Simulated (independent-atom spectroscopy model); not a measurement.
Simulated for a thin foil from relativistic binary-encounter-Bethe cross sections with tabulated yields, Coster-Kronig feeding and branching; no absorption or detector response. Only a fixed set of main lines is modelled (Kα, Kβ; from Sc Lℓ, Lη, Lα, Lβ1-4,6,15, Lγ1-3; from Gd Mα and Mβ, which are rough), and Siegbahn partners within 80 eV are merged at their weighted mean. Lines under 0.5 % are left out. Conditions: 100 keV beam, spectrum up to 40 keV.

Question: Every element of the compound shows at least one peak. Which elements are present, and in what ratio?

```
energy (keV)  relative intensity
       0.348                 5.6
       0.353                 2.7
       0.396                 6.1
       0.400                 3.1
       0.468                 1.7
       0.811                 3.4
       0.831                0.81
       0.929                55.3
       0.949                14.2
       1.022                 2.8
       2.307               100.0
       2.464                 6.2
       4.089                52.9
       4.460                 6.8
       8.041                45.9
       8.905                 6.1
```

In this model the signal per atom, relative to the largest, is 0.956 for the peak at 4.089, 1.00 for the peak at 0.929, 0.904 for the peak at 2.307.

Answer: ScCuS₂. Assignments: 0.348 Sc Lℓ, 0.353 Sc Lη, 0.396 Sc Lα1,2, 0.400 Sc Lβ1, 0.468 Sc Lβ3,4, 0.811 Cu Lℓ, 0.831 Cu Lη, 0.929 Cu Lα1,2, 0.949 Cu Lβ1, 1.022 Cu Lβ3,4, 2.307 S Kα1,2, 2.464 S Kβ1,3, 4.089 Sc Kα1,2, 4.460 Sc Kβ1,3, 8.041 Cu Kα1,2, 8.905 Cu Kβ1,3. Intensity over signal per atom gives Sc 52.9/0.956 ≈ 55, Cu 55.3/1.00 ≈ 55, S 100.0/0.904 ≈ 110, in the ratio 1 : 1 : 2.
